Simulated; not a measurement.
## NaTaO3: computed properties

These are results of an electronic-structure code, DFT PBE, scalar-relativistic, plane waves, PAW, not measurements.

Cutoff 420 eV; k points 8×8×8 on the computed 5-atom cell (Γ-centred); Gaussian smearing, width 0.02 eV; no spin polarisation.

The structure is relaxed at this level of theory with its symmetry kept. Whether it is the stable form of this composition wasn't checked.

```cif
data_structure
_symmetry_space_group_name_H-M 'Pm-3m'
_symmetry_Int_Tables_number 221
_cell_length_a 3.9769
_cell_length_b 3.9769
_cell_length_c 3.9769
_cell_angle_alpha 90.000
_cell_angle_beta 90.000
_cell_angle_gamma 90.000
_cell_volume 62.90
loop_
_atom_site_label
_atom_site_type_symbol
_atom_site_symmetry_multiplicity
_atom_site_Wyckoff_symbol
_atom_site_fract_x
_atom_site_fract_y
_atom_site_fract_z
_atom_site_occupancy
Na1 Na 1 a 0.00000 0.00000 0.00000 1
Ta1 Ta 1 b 0.50000 0.50000 0.50000 1
O1 O 3 c 0.50000 0.50000 0.00000 1
```

| Property | Result |
| --- | --- |
| Space group | Pm-3m (No. 221) |
| Volume per atom | 12.58 Å³ |
| Formation energy from the elements' standard states (uncorrected) | -2.633 eV/atom |
| Kohn–Sham band gap | 2.33 eV, indirect from R to Γ |
| Löwdin character of the top 1 eV of the valence band | O 2p 97 % |
| Löwdin character of the lowest 1 eV of the conduction band | Ta 5d 88 %, O 2p 10 % |
| Electron masses at the edge by Cartesian direction of the standard setting (m_e; degenerate bands sorted by energy; no spin-orbit coupling) | x: 11, 0.28, 0.28; y: 11, 0.28, 0.28; z: 11, 0.28, 0.28 |
| Hole masses at the edge by Cartesian direction of the standard setting (m_e; degenerate bands sorted by energy; no spin-orbit coupling) | x: over 30, 1.1, 1.1; y: over 30, 1.1, 1.1; z: over 30, 1.1, 1.1 |
| Bulk modulus | 194 GPa |
| Its pressure derivative | 4.4 |
| Electronic dielectric constant xx, yy, zz of the standard setting (independent particles) | 5.2, 5.2, 5.2 |
| Bader charges (e) | Na (1 in the cell) 0.90, Ta (1 in the cell) 2.94, O (3 in the cell) -1.28 |

Spin-orbit coupling is left out, which matters for the bands of heavy elements.

Symmetry holds off the tilts and polar distortions that many cubic perovskites undergo.

Cost: 12 runs of about 3.3 core-minutes in all, on Arm Neoverse V1 (shared hosts).